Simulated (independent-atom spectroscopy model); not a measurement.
Photoelectron survey of Bi₂PbSe₄

Material: Bi₂PbSe₄, density 7.446 g/cm³ (from a DFT-relaxed cell). Simulated without chemical shifts from Dirac-Slater cross sections, dipole angular factors and TPP-2M paths; analyser transmission is flat. The TPP-2M gap parameter is set to 0, which shortens the paths if the solid is an insulator. Listed are full shells bound by more than 14 eV, with kinetic energy above 150 eV and area above 1 % of the strongest (a doublet is listed only if both partners pass the cuts on binding and kinetic energy, and then whole if its stronger partner passes 1 %); Auger lines and the 2s levels of N, O and F are left out, and shallow levels are bands in real solids.

Input settings:

```yaml
task: "xps"
elements: ["Bi", "Pb", "Se"]
counts: [2, 1, 4]
density: 7.446   # g/cm^3
photon_energy: 1486.7   # eV
source_analyser_angle: 90   # deg
valence_electrons: 38
tpp_gap_parameter: 0.0   # eV
```

Conditions: photon energy 1486.7 eV, 90° between source and analyser.

| binding energy (eV) | assignment | relative intensity |
| --- | --- | --- |
| 18.1 | Pb 5d5/2 | 6.6 |
| 20.7 | Pb 5d3/2 | 4.6 |
| 23.8 | Bi 5d5/2 | 14.6 |
| 26.9 | Bi 5d3/2 | 10.1 |
| 54.6 | Se 3d5/2 | 21.0 |
| 55.5 | Se 3d3/2 | 14.5 |
| 83.3 | Pb 5p3/2 | 5.5 |
| 92.6 | Bi 5p3/2 | 11.7 |
| 106.4 | Pb 5p1/2 | 2.2 |
| 119.0 | Bi 5p1/2 | 4.5 |
| 136.9 | Pb 4f7/2 | 46.4 |
| 141.7 | Pb 4f5/2 | 36.4 |
| 147.0 | Pb 5s | 2.3 |
| 157.0 | Bi 4f7/2 | 100.0 |
| 159.3 | Bi 5s | 4.7 |
| 160.7 | Se 3p3/2 | 48.4 |
| 162.3 | Bi 4f5/2 | 78.3 |
| 166.5 | Se 3p1/2 | 24.9 |
| 229.6 | Se 3s | 24.0 |
| 412.2 | Pb 4d5/2 | 41.6 |
| 434.3 | Pb 4d3/2 | 27.1 |
| 440.1 | Bi 4d5/2 | 83.9 |
| 464.0 | Bi 4d3/2 | 54.3 |
| 643.5 | Pb 4p3/2 | 17.5 |
| 678.8 | Bi 4p3/2 | 34.5 |
| 761.9 | Pb 4p1/2 | 5.2 |
| 805.2 | Bi 4p1/2 | 9.7 |
| 891.8 | Pb 4s | 4.6 |
| 939.0 | Bi 4s | 8.8 |

Question: How do the shares of the listed intensity compare with the atomic fractions?

Answer: Bi: 55.5 % of the intensity, 28.6 % of the atoms; Pb: 26.7 % of the intensity, 14.3 % of the atoms; Se: 17.7 % of the intensity, 57.1 % of the atoms. Subshell cross sections and mean free paths differ from peak to peak.
